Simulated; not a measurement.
Crystal: TiNi.

```xyz
2
Lattice="2.9881 0.0000 0.0000 0.0000 2.9881 0.0000 0.0000 0.0000 2.9881" Properties=species:S:1:pos:R:3 pbc="T T T"
Ni    0.0000    0.0000    0.0000
Ti    1.4940    1.4940    1.4940
```

The cell comes from a database or a generator and needn't be the stable form of this composition.

- Program: an electronic-structure code
- Task: relaxation of cell and atoms
- Functional: PBEsol0
- Potentials or basis: built-in PAW
- Cutoff: 420 eV (not typed: the program's choice for these potentials)
- k mesh: 5 × 5 × 5
- Occupations: fermi-dirac, width 0.05 eV
- Spin: collinear spin, ferromagnetic start
- Starting moments: [1.0, 1.0] μB

At the start: volume 13.34 Å³/atom.

Where does the relaxation end?

It ends after 4 steps and the volume is 12.94 Å³/atom (-3.0 %); space group Pm-3m (No. 221, to 0.05 Å); moment 0.00 μB per cell.

The path:
```tsv
step	energy change (eV)	largest force (eV/Å)	volume (Å³)
1	0.0000	0.0000	26.68
2	-0.0149	0.0000	25.83
3	-0.0149	0.0000	25.88
4	-0.0140	0.0000	25.88
```

Final structure:
```
Ni Ti
1.0
     2.95783    0.00000    0.00000
     0.00000    2.95783    0.00000
     0.00000    0.00000    2.95783
Ni Ti
1 1
Direct
  0.00000 0.00000 0.00000
  0.50000 0.50000 0.50000
```

Caveat: the k mesh is coarse (spacing up to 0.42 Å⁻¹), so the values aren't converged, least of all with exact exchange; the magnetic or orbital state may not be the lowest; the plane-wave basis is chosen anew once the cell has moved, so the energies of steps on either side of that aren't comparable; the PAW data sets come from PBE, with cores solved anew for the run's functional, which leaves a small shift of forces and pressure; the starting moments weren't kept.

Time and hardware: the PBEsol0 cell relaxation behind this (2 atoms in its input) took 87 s on 2 threads of AMD EPYC 9R45 (Zen 5), with a peak memory of 0.88 GiB. Command: `dft run input.yaml --threads 2 --pin off --max-ram 5632MiB --backend cpu --events-out ev --progress --plain --runs-dir out`. The host was shared, and the program was a development build.
